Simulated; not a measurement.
The system is CrB2.

```
CELL_PARAMETERS angstrom
2.97000 0.00000 0.00000
-1.48500 2.57210 0.00000
0.00000 0.00000 3.07000
ATOMIC_POSITIONS crystal
Cr 0.00000 0.00000 0.00000
B 0.66667 0.33333 0.50000
B 0.33333 0.66667 0.50000
```

Base run:

| Item | Value |
| --- | --- |
| Program | unnamed code |
| Functional | PBEsol |
| Potentials or basis | built-in PAW |
| Cutoff | 420 eV |
| Density cutoff | 1680 eV |
| k mesh | 10 × 10 × 9 |
| Occupations | fermi-dirac, width 0.05 eV |
| Spin | collinear spin, ferromagnetic start |
| Starting moments | [3.0, 0.0, 0.0] μB |
| Hubbard terms | Cr d U = 2 eV |

Its results: band gap on the k mesh none (metal or under the smearing width); pressure 0.9 GPa; net moment 2.15 μB per cell; site moments Cr +2.12; B -0.06 μB.

The run is repeated on the same cell with these changes: hubbard terms from Cr d U = 2 eV to Cr d U = 8 eV. What comes out?

Band gap on the k mesh none (metal or under the smearing width); pressure 36.2 GPa; net moment 3.25 μB per cell; site moments Cr +3.24; B -0.13 μB.

Caveats: the magnetic or orbital state may not be the lowest; a cell with one magnetic atom can't hold antiferromagnetic order, which such compounds often take; the PAW data sets come from PBE, with cores solved anew for the run's functional, which leaves a small shift of forces and pressure; the U is typed as a test and isn't derived for this compound; the pressure on the cell as given is tens of GPa (some runs).

Not every run made on this cell is shown here.

Time and hardware: of two timed runs behind this (inputs of 3 atoms), the shorter took 51 s of wall time and the longer 70 s, on 2 threads of Arm Neoverse V2. Launch command: `dft run input.yaml --threads 2 --pin off --max-ram 5632MiB --backend cpu --events-out ev --progress --plain --runs-dir out`. The hosts were shared, and the program was a development build.
